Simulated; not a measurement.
## SnP: what relativity and spin–orbit coupling change

```
Sn P
1.0
    -1.91550    1.91550    2.98150
     1.91550   -1.91550    2.98150
     1.91550    1.91550   -2.98150
Sn P
1 1
Cartesian
  0.0000 0.0000 0.0000
  0.0000 0.0000 2.5522
```

Atoms are numbered in the order listed.

The cell is COD entry 4343767, as deposited and not checked against the literature; nothing was relaxed.

One fixed cell is solved with PBE by all-electron LAPW under different relativistic treatments. Pressure is positive in compression.

Sampling and basis: a Γ-centred 13×13×13 k mesh, Fermi–Dirac smearing of 0.05 eV, basis error target 0.5 meV/atom, no spin polarisation.

```csv
setting,P (GPa),force Sn1 z (eV/Å)
scalar-relativistic,3.20,-0.407
non-relativistic,?,?
with spin–orbit coupling,3.15,-0.397
"scalar-relativistic, point nuclei",3.20,-0.407
```

Q: What belongs in the row "non-relativistic", column "force Sn1 z (eV/Å)"?

A: -0.426.

Q: What belongs in the row "non-relativistic", column "P (GPa)"?

A: 3.28.

Timing: 4 timed runs behind this (inputs of 2 atoms) needed 76 s to 7.7 min of wall time each, on one thread of Arm Neoverse V1 or Arm Neoverse V2. The hosts were shared with other jobs. The program was a development build.
